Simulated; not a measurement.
# HfS3: clamped-ion strain scan

Theory: DFT r2SCAN, scalar-relativistic, plane waves, PAW. Settings: plane waves to 500 eV, k-mesh 6×8×4 (Γ-centred), Gaussian smearing 0.05 eV. Spin–orbit coupling is left out, which can shift energies with elements as heavy as these. No spin polarisation. Energies are free energies at this smearing, counted from the undisturbed cell; pressure is positive in compression.

The starting cell (relaxed at this level; it needn't be the usual structure):

```
Hf S
1.0
     5.14253    0.00000    0.00337
     0.00000    3.60870    0.00000
    -1.20192    0.00000    9.14743
Hf S
2 6
Cartesian
  0.6836 2.7065 5.9540
  3.2570 0.9022 3.1968
  4.2948 2.7065 1.6423
  -0.3542 0.9022 7.5085
  0.6848 0.9022 4.1022
  3.2558 2.7065 5.0486
  1.7232 0.9022 7.5077
  2.2174 2.7065 1.6431
```

The cell holds layers and no dispersion correction was added, so their binding is poorly described.

The cell is strained by ε times the Voigt pattern (0, 0, 1, 0, 0, 0) (xx, yy, zz, yz, xz, xy; engineering shear) with fractional coordinates fixed.

| ε | ΔE (meV/atom) |
| --- | --- |
| -0.1500 | 291.6 |
| -0.0750 | 65.4 |
| 0.0000 | 0.0 |
| 0.0375 | 14.0 |
| 0.1125 | 114.3 |

Cost: 5 runs of about 12 core-minutes in all, on Intel Xeon Processor @ 2.50GHz (Skylake/Cascade Lake) (shared hosts).